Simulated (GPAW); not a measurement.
A run of GPAW 26.7.0 is set up as follows.

The input run.py:

```python
from ase import Atoms
from ase.dft.bandgap import bandgap
from ase.io import write
from ase.units import Bohr, GPa
from gpaw import GPAW, PW, setup_paths
from gpaw.elf import elf_from_dft_calculation

setup_paths.insert(0, '.')

atoms = Atoms(['Au', 'Mn'],
              cell=[[3.20775807, 0.0, 0.0],
                    [0.0, 3.20775807, 0.0],
                    [0.0, 0.0, 3.20775807]],
              scaled_positions=[[0.0, 0.0, 0.0],
                                [0.5, 0.5, 0.5]],
              pbc=True)
atoms.set_initial_magnetic_moments([0.0, 4.0])

calc = GPAW(mode=PW(600),
            xc='PBEsol',
            kpts={'size': (8, 8, 8), 'gamma': True},
            occupations={'name': 'fermi-dirac', 'width': 0.05},
            nbands=26,
            convergence={'density': 1e-05, 'energy': 1e-05},
            maxiter=150,
            txt='gpaw.txt')
atoms.calc = calc
energy = atoms.get_potential_energy()
forces = atoms.get_forces()
stress = atoms.get_stress()
calc.write('gs.gpw')
write('result.traj', atoms)
print(f'Energy: {energy:.6f} eV')
print('Forces (eV/A):')
print(forces.round(4))
print('Stress (GPa):', (stress / GPa).round(3))
print('Moments:', calc.get_magnetic_moments().round(3))
print('Fermi level:', round(calc.get_fermi_level(), 4), 'eV')
print(f'Gap: {bandgap(calc)[0]:.4f} eV, direct: {bandgap(calc, direct=True)[0]:.4f} eV')

# fields on the real-space grid
write('density.cube', atoms, data=calc.get_pseudo_density() * Bohr**3)
write('potential.cube', atoms, data=calc.get_electrostatic_potential())
write('spin.cube', atoms, data=(calc.get_pseudo_density(spin=0) - calc.get_pseudo_density(spin=1)) * Bohr**3)
write('elf.cube', atoms, data=elf_from_dft_calculation(calc).data)
```

Potentials or basis: PAW data sets generated in the run's folder for this functional, pw.

Launch:

```console
$ gpaw-setup -f PBEsol Au Mn
$ OMP_NUM_THREADS=1 python run.py
```

(1) Predict the pressure.

(2) Estimate the net moment.

(3) Predict the site moments.

## Answers

(1) -5.2 GPa.

(2) 4.03 μB per cell.

(3) Au +0.06; Mn +3.75 μB.

Caveat: with these Cu and Au data sets, volumes or pressures lay over 1.5 % or 2 GPa off other programs in two to four cells of ten.

The PBEsol single point behind this (2 atoms in its input) took 51 s of wall time on one thread of Arm Neoverse V1. The host was shared, so the time is rough.
